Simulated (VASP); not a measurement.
# Zn8Cl15 (a cell with a defect) in VASP: notebook

Runs on Zn8Cl15 (a cell with a defect). Level: PBE. Tasks: single point.

Everything below comes from runs of VASP 6.6.1. Logs are shortened: lines on timing, memory, paths and dates and some standing lists are left out, and cuts for length are marked.

## 1. The cell of the first run

The cell holds a defect, 23 atoms: a = 8.277 Å, b = 8.277 Å, c = 10.104 Å, α = 90.00°, β = 90.00°, γ = 90.00°.

## 2. Single point, PBE

Input file INCAR:

```
SYSTEM = Zn8Cl15
ALGO = Normal
EDIFF = 1E-6
ENCUT = 400
GGA = PE
GGA_COMPAT = .False.
ISIF = 2
ISMEAR = 0
ISYM = 0
LASPH = .True.
LCHARG = .False.
LREAL = .False.
LWAVE = .False.
NBANDS = 118
NELECT = 200.0
NELM = 120
PREC = Accurate
SIGMA = 0.05
```

Input file KPOINTS:

```
k-points
0
Gamma
  2 2 2
  0 0 0
```

Input file POSCAR:

```
Zn8Cl15
1.0
    5.8527458392     -5.8527458392      0.0000000000
   -5.8527458392     -5.8527458392      0.0000000000
    0.0000000000      0.0000000000    -10.1037666094
Zn Cl
8 15
Direct
    0.0314602304      0.5778661221      0.5521385632
    0.4944193222      0.5103309649     -0.0022321898
    0.5036504393     -0.0027327234      0.5076402573
    0.0153499056      0.0062412490      0.0028468152
    0.6822696271      0.2288080879      0.2088464935
    0.2538559876      0.2448006115      0.7581432610
    0.2628872985      0.7560775225      0.2531174637
    0.7495462980      0.7657654752      0.7629862230
    0.4861454615      0.2721246639      0.8801998940
    0.4910690730      0.7688906835      0.3805001261
    0.9875872892      0.7740243011      0.8807429697
    0.7305693149      0.4705314189      0.1222325516
    0.2619788223      0.4748265389      0.6215198513
    0.2411899997      0.9912617869      0.1334701456
    0.7362516549      0.9901025384      0.6307860902
    0.0219485938      0.2382943486      0.8805798285
    0.5206984652      0.2355656409      0.3844137303
    0.5158260012      0.7440221386      0.8803147425
    0.0245460041      0.7389830631      0.3762697145
    0.2683656659      0.0192718213      0.6271402287
    0.7856955322     -0.0017038721      0.1398315779
    0.7895689335      0.5296381569      0.6384944397
    0.2701200798      0.5234924999      0.1300172222
```

Potentials or basis: VASP PAW PBE potentials, release 64 (Zn, Cl).

The run is started by

```
> cat potpaw_PBE.64/Zn/POTCAR potpaw_PBE.64/Cl/POTCAR > POTCAR
> mpirun -np 1 vasp_std > vasp.out
```

OUTCAR:

```text
SYSTEM = Zn8Cl15
   EDIFF = 1E-6
   ENCUT = 400
   GGA = PE
   ISIF = 2
   ISMEAR = 0
   ISYM = 0
   LASPH = .True.
   LREAL = .False.
   NELECT = 200.0
   NELM = 120
   PREC = Accurate

 ion  position               nearest neighbor table
   1  0.031  0.578  0.552-  13 2.20  22 2.22  19 2.22
   2  0.494  0.510  0.998-  18 2.28  23 2.29   9 2.30  12 2.35
   3  0.504  0.997  0.508-  10 2.29  15 2.29  20 2.30  17 2.34
   4  0.015  0.006  0.003-  16 2.28  14 2.29  11 2.30  21 2.35
   5  0.682  0.229  0.209-  21 2.20  12 2.22  17 2.22
   6  0.254  0.245  0.758-  16 2.28  20 2.29   9 2.30  13 2.35
   7  0.263  0.756  0.253-  10 2.29  23 2.29  14 2.30  19 2.34
   8  0.750  0.766  0.763-  18 2.28  15 2.29  11 2.30  22 2.35
   9  0.486  0.272  0.880-   6 2.30   2 2.30
  10  0.491  0.769  0.381-   3 2.29   7 2.29
  11  0.988  0.774  0.881-   4 2.30   8 2.30
  12  0.731  0.471  0.122-   5 2.22   2 2.35
  13  0.262  0.475  0.622-   1 2.20   6 2.35
  14  0.241  0.991  0.133-   4 2.29   7 2.30
  15  0.736  0.990  0.631-   8 2.29   3 2.29
  16  0.022  0.238  0.881-   6 2.28   4 2.28
  17  0.521  0.236  0.384-   5 2.22   3 2.34
  18  0.516  0.744  0.880-   8 2.28   2 2.28
  19  0.025  0.739  0.376-   1 2.22   7 2.34
  20  0.268  0.019  0.627-   6 2.29   3 2.30
  21  0.786  0.998  0.140-   5 2.20   4 2.35
  22  0.790  0.530  0.638-   1 2.22   8 2.35
  23  0.270  0.523  0.130-   2 2.29   7 2.29

IMPORTANT INFORMATION: All symmetrisations will be switched off!
NOSYMM: (Re-)initialisation of all symmetry stuff for point group C_1.

----------------------------------------------------------------------------------------

                                     Primitive cell

  volume of cell :     692.2017

  direct lattice vectors                    reciprocal lattice vectors
     5.852745839 -5.852745839  0.000000000     0.085429987 -0.085429987  0.000000000
    -5.852745839 -5.852745839  0.000000000    -0.085429987 -0.085429987  0.000000000
     0.000000000  0.000000000-10.103766609     0.000000000  0.000000000 -0.098972991

  length of vectors
     8.277032543  8.277032543 10.103766609     0.120816246  0.120816246  0.098972991

  position of ions in fractional coordinates (direct lattice)
     0.031460230  0.577866122  0.552138563
     0.494419322  0.510330965  0.997767810
     0.503650439  0.997267277  0.507640257
     0.015349906  0.006241249  0.002846815
     0.682269627  0.228808088  0.208846493
     0.253855988  0.244800611  0.758143261
[... 15 lines left out ...]
     0.789568934  0.529638157  0.638494440
     0.270120080  0.523492500  0.130017222

  ion indices of the primitive-cell ions
   primitive index   ion index
                 1           1
                 2           2
                 3           3
                 4           4
                 5           5
                 6           6
[... 15 lines left out ...]
                22          22
                23          23

----------------------------------------------------------------------------------------

 KPOINTS: k-points

Automatic generation of k-mesh.
 Grid dimensions read from file:
 generate k-points for:    2    2    2

 Generating k-lattice:

  Cartesian coordinates                     Fractional coordinates (reciprocal lattice)
     0.042714993 -0.042714993  0.000000000     0.500000000  0.000000000  0.000000000
    -0.042714993 -0.042714993  0.000000000     0.000000000  0.500000000  0.000000000
     0.000000000  0.000000000 -0.049486495     0.000000000  0.000000000  0.500000000

  Length of vectors
     0.060408123  0.060408123  0.049486495

  Shift w.r.t. Gamma in fractional coordinates (k-lattice)
     0.000000000  0.000000000  0.000000000

 Subroutine IBZKPT returns following result:
 ===========================================

 Found      8 irreducible k-points:

 Following reciprocal coordinates:
            Coordinates               Weight
  0.000000  0.000000  0.000000      1.000000
  0.500000  0.000000  0.000000      1.000000
  0.000000  0.500000  0.000000      1.000000
  0.500000  0.500000  0.000000      1.000000
  0.000000  0.000000  0.500000      1.000000
  0.500000  0.000000  0.500000      1.000000
  0.000000  0.500000  0.500000      1.000000
  0.500000  0.500000  0.500000      1.000000
   k-points           NKPTS =      8   k-points in BZ     NKDIM =      8   number of bands    NBANDS=    118
   number of dos      NEDOS =    301   number of ions     NIONS =     23
   total plane-waves  NPLWV = 204120
   dimension x,y,z NGX =    54 NGY =   54 NGZ =   70
   dimension x,y,z NGXF=   108 NGYF=  108 NGZF=  140
   ions per type =               8  15
   NGX,Y,Z   is equivalent  to a cutoff of  10.85, 10.85, 11.52 a.u.
   NGXF,Y,Z  is equivalent  to a cutoff of  21.69, 21.69, 23.04 a.u.
 SYSTEM =  Zn8Cl15
   PREC   = accura    normal or accurate (medium, high low for compatibility)
   ISTART =      0    job   : 0-new  1-cont  2-samecut
   ICHARG =      2    charge: 1-file 2-atom 10-const
   ISPIN  =      1    spin polarized calculation?
   LNONCOLLINEAR =      F non collinear calculations
   LSORBIT =      F    spin-orbit coupling
   LASPH  =      T    aspherical Exc in radial PAW
   ENCUT  =  400.0 eV  29.40 Ry    5.42 a.u.  13.50 13.50 16.48*2*pi/ulx,y,z
   NELM   =    120;   NELMIN=  2; NELMDL= -5     # of ELM steps
   EDIFF  = 0.1E-05   stopping-criterion for ELM
   LREAL  =      F    real-space projection
   EDIFFG = 0.1E-04   stopping-criterion for IOM
   NSW    =      0    number of steps for IOM
   IBRION =     -1    ionic relax: 0-MD 1-quasi-New 2-CG
   NFREE  =      0    steps in history (QN), initial steepest desc. (CG)
   ISIF   =      2    stress and relaxation
   ISYM   =      0    0-nonsym 1-usesym 2-fastsym
   POTIM  = 0.5000    time-step for ionic-motion
   TEBEG  =    0.0;   TEEND  =   0.0 temperature during run
   PSTRESS=    0.0 pullay stress
   NELECT =     200.0000    total number of electrons
   NUPDOWN=      -1.0000    fix difference up-down
   EMIN   =  10.00;   EMAX   =-10.00  energy-range for DOS
   EFERMI =   0.00;   METHOD = LEGACY
   ISMEAR =     0;   SIGMA  =   0.05  broadening in eV -4-tet -1-fermi 0-gaus
   EFERMI_NEDOS =   21; number of points for ismear=-14 and -15
   IALGO  =     38    algorithm
   IMIX   =      4    mixing-type and parameters
     AMIX     =   0.40;   BMIX     =  1.00
     AMIX_MAG =   1.60;   BMIX_MAG =  1.00
  volume/ion in A,a.u.               =      30.10       203.10
  Fermi-wavevector in a.u.,A,eV,Ry     =   1.082282  2.045217 15.936985  1.171335
  Thomas-Fermi vector in A             =   2.218320
   LORBIT       =      0    0 simple, 1 ext, 2 COOP (PROOUT), +10 PAW based schemes
   GGA     = PE    functional components
   LHFCALC =     F    Hartree Fock is set to
   AEXX    =    0.0000 exact exchange contribution
   IVDW    =     0    specifies the selected vdW correction
   LEPSILON=     F    determine dielectric tensor
   LRPA    =     F    only Hartree local field effects (RPA)
 non-spin polarized calculation
 Gauss-broadening in eV      SIGMA  =   0.05
  energy-cutoff  :      400.00
  volume of cell :      692.20
 maximum number of plane-waves:     12649
 NGX is ok and might be reduce to    54
   NGX = 27   NGY = 27   NGZ = 33

 number of electron     199.9999921 magnetization

 Free energy of the ion-electron system (eV)
  ---------------------------------------------------
  ext. energy  EPLUGINS =         0.00000000
  ---------------------------------------------------
  free energy    TOTEN  =       -62.01427794 eV

  energy without entropy =      -62.01427794  energy(sigma->0) =      -62.01427794

 E-fermi :  -1.9743     XC(G=0):  -7.3290

 val. band max:       -2.2273976083   @ k =   0.0000   0.0000   0.0000
 cond. band min:       1.7372407163   @ k =   0.0000   0.0000   0.0000
 fundamental gap:      3.9646383247
 Fermi energy:        -1.9742725177

 k-point     1 :       0.0000    0.0000    0.0000
  band No.  band energies     occupation
      1     -15.9087      2.00000
      2     -15.7630      2.00000
      3     -15.6493      2.00000
      4     -15.6310      2.00000
      5     -15.5941      2.00000
      6     -15.5888      2.00000
[... 104 lines left out ...]
    111       4.6742      0.00000
    112       4.8062      0.00000

 k-point     2 :       0.5000    0.0000    0.0000
  band No.  band energies     occupation
      1     -15.8383      2.00000
      2     -15.8230      2.00000
      3     -15.6865      2.00000
      4     -15.6318      2.00000
      5     -15.5971      2.00000
      6     -15.5815      2.00000
[... 104 lines left out ...]
    111       5.1641      0.00000
    112       5.2064      0.00000

 k-point     3 :       0.0000    0.5000    0.0000
  band No.  band energies     occupation
      1     -15.8383      2.00000
      2     -15.8230      2.00000
      3     -15.6868      2.00000
      4     -15.6315      2.00000
      5     -15.5966      2.00000
      6     -15.5816      2.00000
[... 104 lines left out ...]
    111       5.1645      0.00000
    112       5.2065      0.00000

 k-point     4 :       0.5000    0.5000    0.0000
  band No.  band energies     occupation
      1     -15.8231      2.00000
      2     -15.7801      2.00000
      3     -15.7287      2.00000
      4     -15.6618      2.00000
      5     -15.6073      2.00000
      6     -15.5525      2.00000
[... 104 lines left out ...]
    111       5.1140      0.00000
    112       5.2026      0.00000

 k-point     5 :       0.0000    0.0000    0.5000
  band No.  band energies     occupation
      1     -15.8496      2.00000
      2     -15.8412      2.00000
      3     -15.6417      2.00000
      4     -15.6406      2.00000
      5     -15.6293      2.00000
      6     -15.5733      2.00000
[... 104 lines left out ...]
    111       5.0080      0.00000
    112       5.0595      0.00000

 k-point     6 :       0.5000    0.0000    0.5000
  band No.  band energies     occupation
      1     -15.8271      2.00000
      2     -15.7998      2.00000
      3     -15.7185      2.00000
      4     -15.6940      2.00000
      5     -15.5798      2.00000
      6     -15.5454      2.00000
[... 104 lines left out ...]
    111       5.3144      0.00000
    112       5.3258      0.00000

 k-point     7 :       0.0000    0.5000    0.5000
  band No.  band energies     occupation
      1     -15.8271      2.00000
      2     -15.7999      2.00000
      3     -15.7186      2.00000
      4     -15.6939      2.00000
      5     -15.5796      2.00000
      6     -15.5455      2.00000
[... 104 lines left out ...]
    111       5.3133      0.00000
    112       5.3270      0.00000

 k-point     8 :       0.5000    0.5000    0.5000
  band No.  band energies     occupation
      1     -15.8155      2.00000
      2     -15.7862      2.00000
      3     -15.7194      2.00000
      4     -15.6672      2.00000
      5     -15.6124      2.00000
      6     -15.5560      2.00000
[... 104 lines left out ...]
    111       5.1224      0.00000
    112       5.2980      0.00000
 [bands above 112 left out]

------------------------ aborting loop because EDIFF is reached ----------------------------------------

  FORCE on cell =-STRESS in cart. coord.  units (eV):
  Direction    XX          YY          ZZ          XY          YZ          ZX
  --------------------------------------------------------------------------------------
  -------------------------------------------------------------------------------------
  Total       -5.3345872     -5.3524377     -5.3687580     -0.0017166      0.1097072      0.0054395
  in kB      -12.3474924    -12.3888094    -12.4265845     -0.0039734      0.2539294      0.0125902
  external PRESSURE =     -12.3876288 kB  Pullay stress =       0.0000000 kB

 VOLUME and BASIS-vectors are now :
 -----------------------------------------------------------------------------
  energy-cutoff  :      400.00
  volume of cell :      692.20
      direct lattice vectors                 reciprocal lattice vectors
     5.852745839 -5.852745839  0.000000000     0.085429987 -0.085429987  0.000000000
    -5.852745839 -5.852745839  0.000000000    -0.085429987 -0.085429987  0.000000000
     0.000000000  0.000000000-10.103766609     0.000000000  0.000000000 -0.098972991

 POSITION                                       TOTAL-FORCE (eV/Angst)
 -----------------------------------------------------------------------------------
     -3.19797     -3.56623     -5.57868         0.000168      0.002203      0.001017
     -0.09313     -5.88055    -10.08121         0.003209      0.000625     -0.004650
     -2.88901     -8.78449     -5.12908        -0.003973     -0.000913      0.002228
      0.05331     -0.12637     -0.02876        -0.000549     -0.001522      0.000099
      2.65400     -5.33231     -2.11014         0.000957     -0.002875      0.002382
      0.05300     -2.91851     -7.66010        -0.000789     -0.000239      0.002193
[... 15 lines left out ...]
      1.52131     -7.72098     -6.45120        -0.002759      0.023505     -0.002991
     -1.48292     -4.64481     -1.31366        -0.000024      0.019440     -0.000655
 -----------------------------------------------------------------------------------
    total drift:                               -0.005082     -0.003373      0.000279

  FREE ENERGIE OF THE ION-ELECTRON SYSTEM (eV)
  ---------------------------------------------------
  free  energy   TOTEN  =       -62.0142779441 eV

  energy  without entropy=      -62.0142779441  energy(sigma->0) =      -62.01427794
```

Wall time 14 min (1 thread of Intel Xeon 8259CL, shared host); peak memory 0.66 GiB.

Results:

* Free energy: -62.0143 eV
* Largest force: 0.025 eV/Å

Forces on the atoms (eV/Å):
```
Zn   0.000  0.002  0.001
Zn   0.003  0.001 -0.005
Zn  -0.004 -0.001  0.002
Zn  -0.001 -0.002  0.000
Zn   0.001 -0.003  0.002
Zn  -0.001  0.000  0.002
Zn  -0.004 -0.001 -0.002
Zn   0.003 -0.001  0.002
Cl   0.017 -0.002  0.002
Cl   0.018  0.000  0.000
Cl   0.018  0.001 -0.002
Cl  -0.003 -0.024  0.002
Cl   0.015 -0.015  0.000
Cl  -0.002 -0.018 -0.001
Cl  -0.001 -0.018  0.001
Cl  -0.020  0.001  0.000
Cl  -0.017  0.001 -0.012
Cl  -0.020  0.001 -0.001
Cl  -0.016 -0.001  0.011
Cl   0.000  0.018  0.001
Cl   0.015  0.018  0.000
Cl  -0.003  0.024 -0.003
Cl   0.000  0.019 -0.001
```

Caveat: the cell carries a net charge on a neutralising background, which shifts energy and pressure; the cell is charged against a uniform background, so pressure and absolute levels hang on convention.

[end of part 1 of 2]
